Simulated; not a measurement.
## What DFT gives for CsCuO

```xyz
12
Lattice="-10.1278 0.0000 0.0000 0.0000 -5.0967 2.9367 0.0000 5.0967 2.9367" Properties=species:S:1:pos:R:3 pbc="T T T"
O    -3.7979    3.7420    2.9414
O    -8.8618    3.7420    2.9414
O    -1.2660   -3.7420    2.9414
O    -6.3299   -3.7420    2.9414
Cs   -3.7979   -1.7584    2.9367
Cs   -8.8618   -1.7584    2.9367
Cs   -1.2660    1.7584    2.9367
Cs   -6.3299    1.7584    2.9367
Cu    0.0000    0.0000    0.0364
Cu   -5.0639    0.0000    0.0364
Cu   -2.5319    0.0000    0.0364
Cu   -7.5958    0.0000    0.0364
```

Method: PBE, with U_eff = 1.2 eV on Cu d (all-electron-ortho-atomic projectors), collinear spin; PAW, plane waves to 420 eV, 2×4×4 (shifted by 0.5, 0.5, 0.5 steps) mesh, fermi-dirac occupations (width 0.1 eV), atoms fixed.

The state carries no moments; the state need not be the lowest.

Give the Bader charges.

Bader charges in e: Cs +0.78, Cu +0.37, O -1.15. In the mean Cs gives up most and O takes most.

Where is the largest force?

The largest is on O1 (and as large on other atoms): 0.40 eV/Å, components (0.00, 0.40, 0.07). It makes 44° with the line to a nearest neighbour, Cu10 at 1.85 Å, pointing towards it.

Is the cell too large or too small?

The pressure is 1.0 GPa (compression positive), so with the atoms held at these fractions the cell would first expand. The principal stresses -0.1, 0.3, 2.8 GPa differ, so its shape would change too.

What do density and ELF say about some of the short contacts?

O–Cu at 1.85 Å: least valence density 0.82 e/Å³ and ELF 0.26 there. Cs–O at 2.96 Å: least valence density 0.14 e/Å³ and ELF 0.08 there, a closed-shell (ionic or weak) contact. Both are smooth PAW fields, read partly inside the augmentation spheres.

What is the band gap?

The gap is 1.32 eV, indirect or between spins (the least direct gap found is 1.33 eV). A semilocal functional usually gives too small a gap.

Origin: a database entry at a rescaled volume. Caveats: the input typed no starting moments; the mesh misses a band edge that the path finds.

Run time: the run behind this (12 atoms in its input) took 2.4 min of wall time on 2 threads (processor not recorded). The program was a development build.
